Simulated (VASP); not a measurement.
SiF4:

```xyz
10
Lattice="-2.7050 2.7050 2.7050 2.7050 -2.7050 2.7050 5.4100 5.4100 0.0000" Properties=species:S:1:pos:R:3 pbc="T T T"
Si    2.7845    7.7799    2.5016
Si    2.7845    2.3699    2.5016
F     0.9106    1.0143    0.9814
F     3.6156    3.7193    3.6864
F     0.9106   -0.8467    4.5303
F     3.6156    1.8583    1.8253
F     1.7546    1.8583    3.6864
F     4.4596    4.5633    0.9814
F     1.7546   -1.6907    1.8253
F     1.7546    3.7193    1.8253
```

The cell isn't the ideal one: atoms moved 0.5 Å in one direction.

Base run:

- Program: VASP 6.6.1
- Functional: BLYP
- Potentials or basis: VASP PAW PBE potentials, release 64 (Si, F)
- Cutoff: 520 eV
- k mesh: 5 × 5 × 3
- Occupations: fermi-dirac, width 0.05 eV
- Spin: no spin polarisation

Its results: band gap on the k mesh 4.61 eV; pressure 21.1 GPa; largest force 47.253 eV/Å.

Task: The run is repeated on the same cell with these changes: functional from BLYP to r2SCAN. What comes out?

Result: Band gap on the k mesh 5.43 eV; pressure 16.1 GPa; largest force 47.149 eV/Å.

r2SCAN gives the wider gap, since meta-GGAs in the generalised Kohn-Sham scheme recover part of the derivative discontinuity.

Caveats: the PAW data sets were made with another functional, which shifts forces and pressure a little.

Wall times with 10 atoms in the input: BLYP band structure, 6.2 min; r2SCAN band structure, 19 min. They ran on one MPI rank of Intel Xeon Platinum 8488C (Sapphire Rapids). Launch command: `mpirun -np 1 vasp_std > vasp.out`. This isn't a like-for-like benchmark. The hosts were shared, so the times are rough.
